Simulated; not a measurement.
# YAs: elastic constants, part 2 of 2

The task, for YAs: relax to small forces and stress and compute the elastic constants.

DFT PBE, scalar-relativistic, plane waves, PAW. The steps go on from the part before.

**3. Strained cells: the elastic tensor**

The COD entry's cell or inner coordinates are ideal or old and differ from later refinements, so a difference from it is no clean test against experiment.

File input.yaml:

```yaml
crystal:
  lattice:
    - [0.0, 2.9123081023, 2.9123081023]
    - [2.9123081023, 0.0, 2.9123081023]
    - [2.9123081023, 2.9123081023, 0.0]
  atoms:
    - { symbol: "Y", position: [0.5, 0.5, 0.5] }
    - { symbol: As, position: [0.0, 0.0, 0.0] }
basis:
  ecutwfc: 420
kpoints:
  mp_grid: { grid: [12, 12, 12] }
hamiltonian:
  xc: pbe
scf:
  occupations: { method: fermi_dirac, width: 0.15 }
output:
  forces: true
  stress: true
  eigenvalues: true
elastic:
  mode: relaxed_ion
  amplitude: 0.005
```

Run with:

```
$ dft run input.yaml --threads 1 --pin off --max-ram 2560MiB --backend cpu --events-out ev --progress --plain --runs-dir out
```

The program printed:

```text
Warning: RAYON_NUM_THREADS=1 ignored (pool sized by the plan → 1); use --threads N
band count auto-derived: 19 (N_el = 26.0; filled up to band 13; 17 by the electrons, moments and atoms)
Engine: dft, aarch64-unknown-linux-gnu
Pseudopotentials: kind: paw
Pseudopotential: Y, paw, valence charge 11, recommended cutoff 420 eV (normal), Y.paw
Pseudopotential: As, paw, valence charge 15, recommended cutoff 420 eV (normal), As.paw
Functional definition: PBE
  parameter kappa = 0.804
  parameter beta = 0.06672455060314922
  exchange = pbe_x(kappa = kappa, mu = beta*pi^2/3)
  correlation = pbe_c(beta = beta)
Crystal: 2 atoms, lattice volume = 49.402 Å³
Basis set: ecut = 420 eV, 941 PW (Γ), exchange–correlation on 60×60×60 points (8 copies of the dense FFT grid, shifted against one another)
Bands: 19, of which v1, the nominal top of the filled ones, is band 13 counted from 1 (12 counted from 0)
Symmetry: 48 space group operations
Space group: Fm-3m (ITA 225), of the structure as read, at distance tolerance 3.7e-5 Å
k-points: 72 of 1728
Non-local potential: Y, projectors of the file, l = 0: 3, l = 1: 2, l = 2: 2, l = 3: 1
Non-local potential: As, projectors of the file, l = 0: 2, l = 1: 2, l = 2: 3, l = 3: 1
PAW form: soft (Blöchl's): semilocal exchange-correlation on the pseudo side does not see the compensation charge
PAW one-centre angular grid: Y, 590 points (default); XC on 64 Gauss nodes
PAW one-centre angular grid: As, 590 points (default); XC on 64 Gauss nodes
Initial density: superposition of atomic densities (neutral atoms: chi_scale 0, normalization atom), corrected by the library's trained network
Initial wavefunctions: pseudopotential atomic-orbital guess
Functional: x = pbe(κ = 0.804, μ = 0.2195149727645171), c = pbe(β = 0.06672455060314922)
SCF iter   1: F=—  HF=-8707.954433 eV  |F-HF|=—  |Δ(HF+E_count)|=         —  Δρ=5.26e-4  dr2=1.10e-4  ethr=1.77e-3  ⟨swp⟩=5.8  Hψ=6455  notcnv=0
preconditioner: auto → Kerker (q_TF=auto, 2.451 Å⁻¹)  [metal: Δε(μ)=0.099 eV  Ē_g=8.273 eV  σ=0.150 eV  W_gap=0.16  n_scr=14 (ndim 8)  ℏωp=14.9 eV  f_vac=0.000  D(μ)=0.24/eV (n_scr^D=0)]
SCF iter   2: F=—  HF=-8707.953872 eV  |F-HF|=—  |Δ(HF+E_count)|=   5.61e-4  Δρ=3.08e-4  dr2=3.06e-5  ethr=4.24e-7  ⟨swp⟩=2.5  Hψ=2936  notcnv=0
SCF iter   3: F=—  HF=-8707.953884 eV  |F-HF|=—  |Δ(HF+E_count)|=   1.28e-5  Δρ=1.68e-4  dr2=1.03e-5  ethr=1.18e-7  ⟨swp⟩=2.0  Hψ=2158  notcnv=0
SCF iter   4: F=—  HF=-8707.953891 eV  |F-HF|=—  |Δ(HF+E_count)|=   6.14e-6  Δρ=3.44e-5  dr2=6.04e-7  ethr=3.96e-8  ⟨swp⟩=2.0  Hψ=1870  notcnv=0
SCF iter   5: F=—  HF=-8707.953892 eV  |F-HF|=—  |Δ(HF+E_count)|=   1.00e-6  Δρ=1.13e-5  dr2=7.95e-8  ethr=2.32e-9  ⟨swp⟩=2.1  Hψ=1676  notcnv=0
SCF iter   6: F=—  HF=-8707.953892 eV  |F-HF|=—  |Δ(HF+E_count)|=   1.62e-8  Δρ=3.61e-6  dr2=9.10e-9  ethr=3.06e-10  ⟨swp⟩=2.2  Hψ=1673  notcnv=0
SCF iter   7: F=—  HF=-8707.953892 eV  |F-HF|=—  |Δ(HF+E_count)|=  5.29e-10  Δρ=6.86e-7  dr2=1.82e-10  ethr=3.50e-11  ⟨swp⟩=2.0  Hψ=2233  notcnv=0
SCF iter   8: F=—  HF=-8707.953892 eV  |F-HF|=—  |Δ(HF+E_count)|=  1.89e-10  Δρ=1.26e-7  dr2=5.80e-12  ethr=6.98e-13 (applied; sched 1.00e-12)  ⟨swp⟩=2.0  Hψ=1613  notcnv=0
SCF iter   9: F=—  HF=-8707.953892 eV  |F-HF|=—  |Δ(HF+E_count)|=  7.28e-12  Δρ=1.71e-8  dr2=1.03e-13  ethr=2.23e-14 (applied; sched 1.00e-12)  ⟨swp⟩=2.2  Hψ=2223  notcnv=0
SCF iter  10: F=-8707.953892 eV  HF=-8707.953892 eV  |F-HF|=3.64e-12  |Δ(HF+E_count)|=  1.82e-12  Δρ=2.68e-9  dr2=2.14e-15  ethr=1.00e-12  ⟨swp⟩=4.0  Hψ=3768  notcnv=0
SCF 1 converged in 10 iterations: F = -8707.953892 eV  dr2 = 2.14e-15
Crystal: 2 atoms, lattice volume = 48.908 Å³
Symmetry: 16 space group operations
k-points: 163 of 1728
Initial density: handed on by an earlier stage of this run
Initial wavefunctions: those handed on with the density
iter 1 solved again at ethr=3.28e-6 eV; its pass at ethr=3.10e-3 eV (dr2=8.53e-4 eV) is discarded
SCF iter   1: F=—  HF=-8707.951385 eV  |F-HF|=—  |Δ(HF+E_count)|=         —  Δρ=1.06e-3  dr2=9.34e-4  ethr=3.28e-6  ⟨swp⟩=2.0  Hψ=17220  notcnv=0
preconditioner: auto → Kerker (q_TF=auto, 2.456 Å⁻¹)  [metal: Δε(μ)=0.113 eV  Ē_g=8.321 eV  σ=0.150 eV  W_gap=0.19  n_scr=14 (ndim 8)  ℏωp=15.0 eV  f_vac=0.000  D(μ)=0.25/eV (n_scr^D=0)]
SCF iter   2: F=—  HF=-8707.951173 eV  |F-HF|=—  |Δ(HF+E_count)|=   2.12e-4  Δρ=6.81e-4  dr2=3.92e-4  ethr=3.28e-6  ⟨swp⟩=1.0  Hψ=3097  notcnv=0
SCF iter   3: F=—  HF=-8707.951026 eV  |F-HF|=—  |Δ(HF+E_count)|=   1.47e-4  Δρ=1.23e-4  dr2=9.02e-6  ethr=1.51e-6  ⟨swp⟩=2.0  Hψ=3771  notcnv=0
SCF iter   4: F=—  HF=-8707.951023 eV  |F-HF|=—  |Δ(HF+E_count)|=   2.09e-6  Δρ=6.74e-5  dr2=2.68e-6  ethr=3.47e-8  ⟨swp⟩=2.0  Hψ=5046  notcnv=0
SCF iter   5: F=—  HF=-8707.951023 eV  |F-HF|=—  |Δ(HF+E_count)|=   4.77e-7  Δρ=2.35e-5  dr2=2.81e-7  ethr=1.03e-8  ⟨swp⟩=2.0  Hψ=5034  notcnv=0
SCF iter   6: F=—  HF=-8707.951023 eV  |F-HF|=—  |Δ(HF+E_count)|=   9.75e-8  Δρ=4.28e-6  dr2=8.32e-9  ethr=1.08e-9  ⟨swp⟩=2.2  Hψ=3927  notcnv=0
SCF iter   7: F=—  HF=-8707.951023 eV  |F-HF|=—  |Δ(HF+E_count)|=   5.60e-9  Δρ=8.41e-7  dr2=2.80e-10  ethr=3.20e-11  ⟨swp⟩=2.0  Hψ=3675  notcnv=0
SCF iter   8: F=—  HF=-8707.951023 eV  |F-HF|=—  |Δ(HF+E_count)|=  2.07e-10  Δρ=1.35e-7  dr2=6.99e-12  ethr=1.08e-12  ⟨swp⟩=2.0  Hψ=3798  notcnv=0
SCF iter   9: F=—  HF=-8707.951023 eV  |F-HF|=—  |Δ(HF+E_count)|=  9.09e-12  Δρ=3.38e-8  dr2=6.38e-13  ethr=2.69e-14 (applied; sched 1.00e-12)  ⟨swp⟩=2.5  Hψ=4712  notcnv=0
SCF iter  10: F=-8707.951023 eV  HF=-8707.951023 eV  |F-HF|=0.00e0  |Δ(HF+E_count)|=    0.00e0  Δρ=9.03e-9  dr2=5.49e-14  ethr=1.00e-12  ⟨swp⟩=4.0  Hψ=8835  notcnv=0
SCF 2 converged in 10 iterations: F = -8707.951023 eV  dr2 = 5.49e-14
Crystal: 2 atoms, lattice volume = 49.896 Å³
iter 1 solved again at ethr=4.49e-9 eV; its pass at ethr=3.10e-3 eV (dr2=1.17e-6 eV) is discarded
SCF iter   1: F=—  HF=-8707.951250 eV  |F-HF|=—  |Δ(HF+E_count)|=         —  Δρ=3.99e-5  dr2=1.22e-6  ethr=4.49e-9  ⟨swp⟩=2.1  Hψ=16038  notcnv=0
preconditioner: auto → Kerker (q_TF=auto, 2.447 Å⁻¹)  [metal: Δε(μ)=0.067 eV  Ē_g=8.213 eV  σ=0.150 eV  W_gap=0.11  n_scr=14 (ndim 8)  ℏωp=14.9 eV  f_vac=0.000  D(μ)=0.24/eV (n_scr^D=0)]
SCF iter   2: F=—  HF=-8707.951250 eV  |F-HF|=—  |Δ(HF+E_count)|=   6.87e-7  Δρ=2.61e-5  dr2=5.51e-7  ethr=4.49e-9  ⟨swp⟩=1.0  Hψ=3097  notcnv=0
SCF iter   3: F=—  HF=-8707.951250 eV  |F-HF|=—  |Δ(HF+E_count)|=   9.95e-9  Δρ=4.25e-6  dr2=9.53e-9  ethr=2.12e-9  ⟨swp⟩=2.0  Hψ=3750  notcnv=0
SCF iter   4: F=—  HF=-8707.951250 eV  |F-HF|=—  |Δ(HF+E_count)|=   1.22e-8  Δρ=1.05e-6  dr2=5.28e-10  ethr=3.67e-11  ⟨swp⟩=2.1  Hψ=4065  notcnv=0
SCF iter   5: F=—  HF=-8707.951250 eV  |F-HF|=—  |Δ(HF+E_count)|=  2.73e-10  Δρ=3.55e-7  dr2=7.85e-11  ethr=2.03e-12  ⟨swp⟩=2.0  Hψ=5048  notcnv=0
SCF iter   6: F=—  HF=-8707.951250 eV  |F-HF|=—  |Δ(HF+E_count)|=  9.64e-11  Δρ=1.67e-7  dr2=9.99e-12  ethr=3.02e-13 (applied; sched 1.00e-12)  ⟨swp⟩=2.0  Hψ=5058  notcnv=0
SCF iter   7: F=—  HF=-8707.951250 eV  |F-HF|=—  |Δ(HF+E_count)|=  1.82e-11  Δρ=3.57e-8  dr2=4.57e-13  ethr=3.84e-14 (applied; sched 1.00e-12)  ⟨swp⟩=2.1  Hψ=3745  notcnv=0
SCF iter   8: F=-8707.951250 eV  HF=-8707.951250 eV  |F-HF|=0.00e0  |Δ(HF+E_count)|=    0.00e0  Δρ=4.95e-9  dr2=7.65e-15  ethr=1.00e-12  ⟨swp⟩=4.0  Hψ=8838  notcnv=0
SCF 3 converged in 8 iterations: F = -8707.951250 eV  dr2 = 7.65e-15
Crystal: 2 atoms, lattice volume = 49.649 Å³
SCF iter   1: F=—  HF=-8707.953218 eV  |F-HF|=—  |Δ(HF+E_count)|=         —  Δρ=7.37e-6  dr2=5.61e-10  ethr=1.00e-12  ⟨swp⟩=9.1  Hψ=21767  notcnv=0
preconditioner: auto → Kerker (q_TF=auto, 2.449 Å⁻¹)  [metal: Δε(μ)=0.084 eV  Ē_g=8.242 eV  σ=0.150 eV  W_gap=0.14  n_scr=14 (ndim 8)  ℏωp=14.9 eV  f_vac=0.000  D(μ)=0.24/eV (n_scr^D=0)]
SCF iter   2: F=—  HF=-8707.953218 eV  |F-HF|=—  |Δ(HF+E_count)|=   1.88e-7  Δρ=3.73e-6  dr2=1.45e-10  ethr=1.00e-12  ⟨swp⟩=1.0  Hψ=4401  notcnv=0
SCF iter   3: F=—  HF=-8707.953218 eV  |F-HF|=—  |Δ(HF+E_count)|=   6.49e-8  Δρ=2.29e-8  dr2=1.31e-13  ethr=5.56e-13 (applied; sched 1.00e-12)  ⟨swp⟩=1.0  Hψ=3133  notcnv=0
SCF iter   4: F=-8707.953218 eV  HF=-8707.953218 eV  |F-HF|=0.00e0  |Δ(HF+E_count)|=  1.82e-12  Δρ=9.63e-9  dr2=3.01e-14  ethr=1.00e-12  ⟨swp⟩=4.2  Hψ=9735  notcnv=0
SCF 4 converged in 4 iterations: F = -8707.953218 eV  dr2 = 3.01e-14
Crystal: 2 atoms, lattice volume = 49.155 Å³
SCF iter   1: F=—  HF=-8707.953190 eV  |F-HF|=—  |Δ(HF+E_count)|=         —  Δρ=3.48e-7  dr2=6.75e-12  ethr=1.00e-12  ⟨swp⟩=9.0  Hψ=21643  notcnv=0
preconditioner: auto → Kerker (q_TF=auto, 2.454 Å⁻¹)  [metal: Δε(μ)=0.105 eV  Ē_g=8.299 eV  σ=0.150 eV  W_gap=0.17  n_scr=14 (ndim 8)  ℏωp=15.0 eV  f_vac=0.000  D(μ)=0.24/eV (n_scr^D=0)]
SCF iter   2: F=—  HF=-8707.953190 eV  |F-HF|=—  |Δ(HF+E_count)|=  2.76e-10  Δρ=1.83e-7  dr2=2.49e-12  ethr=2.60e-14 (applied; sched 1.00e-12)  ⟨swp⟩=2.5  Hψ=6397  notcnv=0
SCF iter   3: F=—  HF=-8707.953190 eV  |F-HF|=—  |Δ(HF+E_count)|=  9.64e-11  Δρ=2.14e-8  dr2=1.02e-13  ethr=9.59e-15 (applied; sched 1.00e-12)  ⟨swp⟩=2.0  Hψ=3768  notcnv=0
SCF iter   4: F=-8707.953190 eV  HF=-8707.953190 eV  |F-HF|=1.82e-12  |Δ(HF+E_count)|=    0.00e0  Δρ=9.04e-9  dr2=1.59e-14  ethr=1.00e-12  ⟨swp⟩=4.0  Hψ=8723  notcnv=0
SCF 5 converged in 4 iterations: F = -8707.953190 eV  dr2 = 1.59e-14
Crystal: 2 atoms, lattice volume = 49.400 Å³
Symmetry: 8 space group operations
k-points: 280 of 1728
iter 1 solved again at ethr=3.56e-7 eV; its pass at ethr=3.10e-3 eV (dr2=9.25e-5 eV) is discarded
SCF iter   1: F=—  HF=-8707.953293 eV  |F-HF|=—  |Δ(HF+E_count)|=         —  Δρ=3.35e-4  dr2=3.32e-5  ethr=3.56e-7  ⟨swp⟩=3.0  Hψ=30030  notcnv=0
preconditioner: auto → Kerker (q_TF=auto, 2.451 Å⁻¹)  [metal: Δε(μ)=0.024 eV  Ē_g=8.269 eV  σ=0.150 eV  W_gap=0.04  n_scr=14 (ndim 8)  ℏωp=14.9 eV  f_vac=0.000  D(μ)=0.24/eV (n_scr^D=0)]
SCF iter   2: F=—  HF=-8707.953295 eV  |F-HF|=—  |Δ(HF+E_count)|=   1.96e-6  Δρ=2.08e-4  dr2=1.38e-5  ethr=1.28e-7  ⟨swp⟩=1.0  Hψ=5320  notcnv=0
SCF iter   3: F=—  HF=-8707.953300 eV  |F-HF|=—  |Δ(HF+E_count)|=   5.02e-6  Δρ=2.89e-5  dr2=7.29e-7  ethr=5.32e-8  ⟨swp⟩=2.0  Hψ=6158  notcnv=0
SCF iter   4: F=—  HF=-8707.953300 eV  |F-HF|=—  |Δ(HF+E_count)|=   4.51e-7  Δρ=6.57e-6  dr2=3.49e-8  ethr=2.81e-9  ⟨swp⟩=2.2  Hψ=6958  notcnv=0
SCF iter   5: F=—  HF=-8707.953300 eV  |F-HF|=—  |Δ(HF+E_count)|=   7.81e-9  Δρ=2.54e-6  dr2=4.75e-9  ethr=1.34e-10  ⟨swp⟩=2.0  Hψ=8683  notcnv=0
SCF iter   6: F=—  HF=-8707.953300 eV  |F-HF|=—  |Δ(HF+E_count)|=   8.40e-9  Δρ=1.12e-6  dr2=3.35e-10  ethr=1.83e-11  ⟨swp⟩=2.0  Hψ=8689  notcnv=0
SCF iter   7: F=—  HF=-8707.953300 eV  |F-HF|=—  |Δ(HF+E_count)|=  3.18e-10  Δρ=2.29e-7  dr2=1.35e-11  ethr=1.29e-12  ⟨swp⟩=2.0  Hψ=6360  notcnv=0
SCF iter   8: F=—  HF=-8707.953300 eV  |F-HF|=—  |Δ(HF+E_count)|=  2.55e-11  Δρ=2.49e-8  dr2=1.01e-13  ethr=5.20e-14 (applied; sched 1.00e-12)  ⟨swp⟩=2.0  Hψ=6488  notcnv=0
SCF iter   9: F=-8707.953300 eV  HF=-8707.953300 eV  |F-HF|=0.00e0  |Δ(HF+E_count)|=    0.00e0  Δρ=3.03e-9  dr2=1.99e-15  ethr=1.00e-12  ⟨swp⟩=4.0  Hψ=14908  notcnv=0
SCF 6 converged in 9 iterations: F = -8707.953300 eV  dr2 = 1.99e-15
iter 1 solved again at ethr=5.16e-10 eV; its pass at ethr=3.10e-3 eV (dr2=1.34e-7 eV) is discarded
SCF iter   1: F=—  HF=-8707.953301 eV  |F-HF|=—  |Δ(HF+E_count)|=         —  Δρ=1.55e-5  dr2=1.36e-7  ethr=5.16e-10  ⟨swp⟩=2.1  Hψ=27820  notcnv=0
SCF iter   2: F=—  HF=-8707.953300 eV  |F-HF|=—  |Δ(HF+E_count)|=   8.53e-7  Δρ=8.57e-6  dr2=3.96e-8  ethr=5.16e-10  ⟨swp⟩=1.1  Hψ=5353  notcnv=0
SCF iter   3: F=—  HF=-8707.953300 eV  |F-HF|=—  |Δ(HF+E_count)|=   8.20e-8  Δρ=1.78e-6  dr2=2.12e-9  ethr=1.52e-10  ⟨swp⟩=2.2  Hψ=8477  notcnv=0
SCF iter   4: F=—  HF=-8707.953300 eV  |F-HF|=—  |Δ(HF+E_count)|=   1.43e-9  Δρ=8.90e-7  dr2=2.13e-10  ethr=8.16e-12  ⟨swp⟩=2.0  Hψ=8687  notcnv=0
SCF iter   5: F=—  HF=-8707.953300 eV  |F-HF|=—  |Δ(HF+E_count)|=  5.89e-10  Δρ=1.45e-7  dr2=1.09e-11  ethr=8.18e-13 (applied; sched 1.00e-12)  ⟨swp⟩=2.0  Hψ=6309  notcnv=0
SCF iter   6: F=—  HF=-8707.953300 eV  |F-HF|=—  |Δ(HF+E_count)|=  9.09e-12  Δρ=3.59e-8  dr2=7.50e-13  ethr=4.19e-14 (applied; sched 1.00e-12)  ⟨swp⟩=2.0  Hψ=8555  notcnv=0
SCF iter   7: F=-8707.953300 eV  HF=-8707.953300 eV  |F-HF|=1.82e-12  |Δ(HF+E_count)|=  1.82e-12  Δρ=8.70e-9  dr2=4.18e-14  ethr=1.00e-12  ⟨swp⟩=4.0  Hψ=14913  notcnv=0
SCF 7 converged in 7 iterations: F = -8707.953300 eV  dr2 = 4.18e-14
Crystal: 2 atoms, lattice volume = 49.401 Å³
SCF iter   1: F=—  HF=-8707.953744 eV  |F-HF|=—  |Δ(HF+E_count)|=         —  Δρ=5.14e-6  dr2=2.70e-10  ethr=1.00e-12  ⟨swp⟩=9.1  Hψ=34870  notcnv=0
preconditioner: auto → Kerker (q_TF=auto, 2.451 Å⁻¹)  [metal: Δε(μ)=0.085 eV  Ē_g=8.270 eV  σ=0.150 eV  W_gap=0.14  n_scr=14 (ndim 8)  ℏωp=14.9 eV  f_vac=0.000  D(μ)=0.24/eV (n_scr^D=0)]
SCF iter   2: F=—  HF=-8707.953744 eV  |F-HF|=—  |Δ(HF+E_count)|=   8.75e-8  Δρ=2.60e-6  dr2=6.97e-11  ethr=1.00e-12  ⟨swp⟩=1.0  Hψ=7560  notcnv=0
SCF iter   3: F=—  HF=-8707.953744 eV  |F-HF|=—  |Δ(HF+E_count)|=   3.02e-8  Δρ=1.35e-8  dr2=1.48e-13  ethr=2.68e-13 (applied; sched 1.00e-12)  ⟨swp⟩=1.0  Hψ=5342  notcnv=0
SCF iter   4: F=-8707.953744 eV  HF=-8707.953744 eV  |F-HF|=0.00e0  |Δ(HF+E_count)|=    0.00e0  Δρ=9.57e-9  dr2=8.10e-14  ethr=1.00e-12  ⟨swp⟩=4.0  Hψ=15488  notcnv=0
SCF 8 converged in 4 iterations: F = -8707.953744 eV  dr2 = 8.10e-14
SCF iter   1: F=—  HF=-8707.953744 eV  |F-HF|=—  |Δ(HF+E_count)|=         —  Δρ=5.14e-6  dr2=2.70e-10  ethr=1.00e-12  ⟨swp⟩=9.1  Hψ=36832  notcnv=0
SCF iter   2: F=—  HF=-8707.953744 eV  |F-HF|=—  |Δ(HF+E_count)|=   8.75e-8  Δρ=2.60e-6  dr2=6.97e-11  ethr=1.00e-12  ⟨swp⟩=1.0  Hψ=7560  notcnv=0
SCF iter   3: F=—  HF=-8707.953744 eV  |F-HF|=—  |Δ(HF+E_count)|=   3.02e-8  Δρ=1.31e-8  dr2=1.44e-13  ethr=2.68e-13 (applied; sched 1.00e-12)  ⟨swp⟩=1.0  Hψ=5371  notcnv=0
SCF iter   4: F=-8707.953744 eV  HF=-8707.953744 eV  |F-HF|=0.00e0  |Δ(HF+E_count)|=    0.00e0  Δρ=9.40e-9  dr2=7.74e-14  ethr=1.00e-12  ⟨swp⟩=4.0  Hψ=15456  notcnv=0
SCF 9 converged in 4 iterations: F = -8707.953744 eV  dr2 = 7.74e-14
SCF converged after 10 iterations
Free energy (F): -8707.953892 eV
Harris-Foulkes:  -8707.953892 eV  (|F-HF|=3.64e-12)
Internal energy: -8707.934537 eV  (E = F + TS)
E sigma→0 (E₀):  -8707.944214 eV
Entropy (-TS):   -0.019355 eV (-9.677 meV/atom)
Fermi energy:    10.474342 eV
--- Per-component energies (eV) ---
  E_band       = -323.961545
  E_kinetic    = 409.447332
  E_local      = -2341.609780  (includes V_loc(G=0)·N_el)
  E_nonlocal   = -621.256521
  E_hartree    = 1165.559500
  E_xc         = -254.074744
  E_vxc        = -280.406096  (∫ρ·V_xc dr)
  E_paw        = -4660.576819  (= ΣΔE_a)
  E_vpaw       = 178.744509  (= ΣTr[D̂ρ^β])
  E_aug_tail   = 0.000012  (compensation charges beyond the density's cutoff)
  E_ewald      = -2405.423516
  E_smearing   = -0.019355  (= −TS)
  E_closure    = 0.000000  (closes the sum)
  Σ components = -8707.953892   (vs F -8707.953892, Δ=0.00e0)
--- Forces (eV/Å), atoms counted from 1 ---
  atom   1  Y      0.00000000    -0.00000000     0.00000000
  atom   2  As    -0.00000000     0.00000000     0.00000000
  max |Σ_I F_I| component: 3.78e-29 eV/Å
--- Stress (GPa, compression-positive) ---
        0.000032       0.000000       0.000000
       -0.000000       0.000032      -0.000000
       -0.000000      -0.000000       0.000032
  P = ⅓ Tr σ = 0.0000 GPa (0.000 kbar)
--- Band table (eV; the first three rows and the last of 72) ---
  k-point 0: bands = ["-31.9711", "-23.9433", "-23.9433", "-23.9293", "-23.9293", "-23.9293", "-11.9130", "-11.9130", "-11.9130", "-0.4573", "10.9350", "10.9350", "10.9350", "11.8707", "11.8707", "11.8707", "12.6070", "12.6070", "14.0465"]
  k-point 1: bands = ["-31.9703", "-23.9434", "-23.9434", "-23.9293", "-23.9292", "-23.9292", "-11.9268", "-11.9138", "-11.9138", "-0.3822", "10.2124", "10.5052", "10.5052", "12.0255", "12.0255", "12.1276", "13.1084", "13.1084", "14.5667"]
  k-point 2: bands = ["-31.9681", "-23.9435", "-23.9435", "-23.9292", "-23.9291", "-23.9291", "-11.9642", "-11.9161", "-11.9161", "-0.1682", "9.0666", "9.8395", "9.8395", "12.3279", "12.3321", "12.3321", "14.1314", "14.1314", "15.6647"]
  k-point 71: bands = ["-31.9558", "-23.9435", "-23.9419", "-23.9288", "-23.9288", "-23.9280", "-12.0236", "-12.0236", "-11.9812", "0.7109", "8.0923", "8.0923", "8.1733", "13.2169", "13.2169", "14.2274", "14.8983", "15.0815", "19.4791"]
--- Elastic constants: 2 strain directions × 4 members + reference (group order 48) ---
  dense FFT box of the reference and of every strained cell: 30×30×30
  strains applied: 11, 23; error gains: componentwise 1.00 (the most a stress slope's error grows in a printed constant), spectral 1.73 (1 for all six strains in a standard setting)
  C = ∂σ_k/∂η_j (tension-positive GPa; Voigt order 11 22 33 23 13 12):
       178.511     25.218     25.218     -0.000      0.000      0.000
        25.218    178.511     25.218      0.000      0.000     -0.000
        25.218     25.218    178.511      0.000     -0.000      0.000
         0.000     -0.000     -0.000     38.400      0.000      0.000
        -0.000     -0.000      0.000      0.000     38.400      0.000
         0.000     -0.000      0.000     -0.000     -0.000     38.400
  reference stress σ⁰ (GPa):     -0.000     -0.000     -0.000      0.000      0.000      0.000
  C* (energy form; C + prestress term) asymmetry max|C*_kj − C*_jk| = 1.421e-14 GPa — a small one proves nothing (zero by symmetry where the batch's group is 432, −43m or m−3m); a large one is finite-difference/SCF noise where every solve meets its electron count
  moduli (Voigt/Reuss/Hill, GPa): K = 76.32/76.32/76.32   G = 53.70/47.98/50.84   E = 124.80   ν = 0.227
  mechanically stable: yes (min eigenvalue of sym C = 38.40 GPa)
  strain η (Voigt 11):  stress-route row diagonal C_11 = 178.51 GPa, energy-path curvature d²(F+E_count+ΔE)/dδ²/Ω₀ = 178.51 GPa
    cells at ±δ against ±2δ: C11 178.60 and 178.87 GPa, apart by 0.15 % of the column's largest entry
         δ    σ_11 (GPa)             F (eV)   n_scf  n_hpsi   n_pw
    -1.000e-2      -1.8992       -8707.9510231      10   61935    982   relax 0 steps, max|allowed force component| 7.10e-30 eV/Å
    -5.000e-3      -0.9206       -8707.9531896       4   43359    982   relax 0 steps, max|allowed force component| 2.22e-30 eV/Å
     5.000e-3       0.8654       -8707.9532183       4   41898    982   relax 0 steps, max|allowed force component| 5.29e-29 eV/Å
     1.000e-2       1.6782       -8707.9512495       8   52507    987   relax 0 steps, max|allowed force component| 7.89e-31 eV/Å
  strain η (Voigt 23):  stress-route row diagonal C_44 = 38.40 GPa, energy-path curvature d²(F+E_count+ΔE)/dδ²/Ω₀ = 38.40 GPa
    cells at ±δ against ±2δ: C14 0.00 and 0.00 GPa, apart by 0.00 % of the column's largest entry
         δ    σ_23 (GPa)             F (eV)   n_scf  n_hpsi   n_pw
    -1.000e-2      -0.3840       -8707.9533000       9   98474    982   relax 0 steps, max|allowed force component| 2.69e-29 eV/Å
    -5.000e-3      -0.1920       -8707.9537440       4   70121    982   relax 0 steps, max|allowed force component| 6.31e-30 eV/Å
     5.000e-3       0.1920       -8707.9537440       4   68186    982   relax 0 steps, max|allowed force component| 1.18e-29 eV/Å
     1.000e-2       0.3840       -8707.9533000       7   85026    982   relax 0 steps, max|allowed force component| 8.71e-29 eV/Å
```

Run time: 67 s. Hardware: 1 thread of an Arm CPU, shared host; peak memory 0.52 GiB.

What follows for a polycrystal (Hill averages; density 5.507 g/cm³):

| quantity | value |
| --- | --- |
| bulk modulus B | 76.3 GPa |
| shear modulus G | 50.8 GPa |
| B/G | 1.50 |
| universal anisotropy index | 0.60 |
| sound speeds v_l, v_t | 5115, 3038 m/s |
| Debye temperature Θ | 344 K |

Young's modulus by Cartesian direction:

| direction | E (GPa) |
| --- | --- |
| (1, 0, 0) | 172 |
| (0, 1, 0) | 172 |
| (0, 0, 1) | 172 |
| (1, 1, 0) | 110 |
| (1, 0, 1) | 110 |
| (0, 1, 1) | 110 |
| (1, 1, 1) | 99 |

**4. What came out**

The summary covers parts 1 to 2.

| quantity | value |
| --- | --- |
| C11, C12, C44 (relaxed-ion) | 179, 25, 38 GPa |
| B, G, E (Hill) (relaxed-ion) | 76, 51, 125 GPa |
| Poisson ratio (relaxed-ion) | 0.23 |
| Debye temperature | 344 K |

In words: The tensor is positive definite (least eigenvalue 38 GPa), so the crystal resists every homogeneous strain. B/G = 1.50 lies under 1.75, which by Pugh's rule of thumb suggests brittle behaviour; Young's modulus ranges from about 99 to 172 GPa with direction. For a metal these values are sensitive to the k mesh.
